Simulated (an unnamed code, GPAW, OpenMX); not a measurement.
## TiNi: programs and potentials compared

```
CELL_PARAMETERS angstrom
2.98807 0.00000 0.00000
0.00000 2.98807 0.00000
0.00000 0.00000 2.98807
ATOMIC_POSITIONS crystal
Ni 0.00000 0.00000 0.00000
Ti 0.50000 0.50000 0.50000
```

The cell comes from a database or a generator and needn't be the stable form of this composition.

Alike in all runs: task band structure; functional LDA; k mesh 9 × 9 × 9; occupations fermi-dirac, width 0.05 eV; collinear spin, ferromagnetic start; no spin-orbit coupling. LDA stands for any of its common fits. Pressure is positive in compression and, in plane waves, holds the error of the finite cutoff.

| program and potentials | plane-wave cutoff (eV) | notes | band gap (eV) | pressure (GPa) | net moment per atom (μB) |
| --- | --- | --- | --- | --- | --- |
| unnamed code, all-electron LAPW, scalar-relativistic | - | - | no gap | -8.78 | 0.00 |
| OpenMX, OpenMX 2013 LDA set, Ni6.0H-s3p2d2, Ti7.0-s3p2d2, grid cutoff 500 Ry | - | atomic basis; 15 valence electrons an atom on average | no gap | -9.42 | 0.00 |
| GPAW, the program's PAW data sets (release 1.2.1) made for this functional | 600 | 14 valence electrons an atom on average; this data set often lies off other programs | no gap | -8.48 | 0.00 |

None finds a gap. The pressure spans -9.42 (OpenMX, OpenMX 2013 LDA set, Ni6.0H-s3p2d2, Ti7.0-s3p2d2, grid cutoff 500 Ry) to -8.48 GPa (GPAW, the program's PAW data sets (release 1.2.1) made for this functional), with all-electron results at -8.78. All agree on the net moment per atom. The state is the one that the start led to, which needn't be the lowest. Rows in atomic bases carry the error of their basis and grid, which can be large.

Differences between rows come from potentials, basis sets and numerical settings, since the functional is the same but for its coding. Runs on potential files found faulty are left out.

Wall time of the runs with 2 atoms in the input: LDA band structure in the unnamed code, 11 s on 2 threads of Arm Neoverse V2. The hosts were shared, and the unnamed code was a development build.
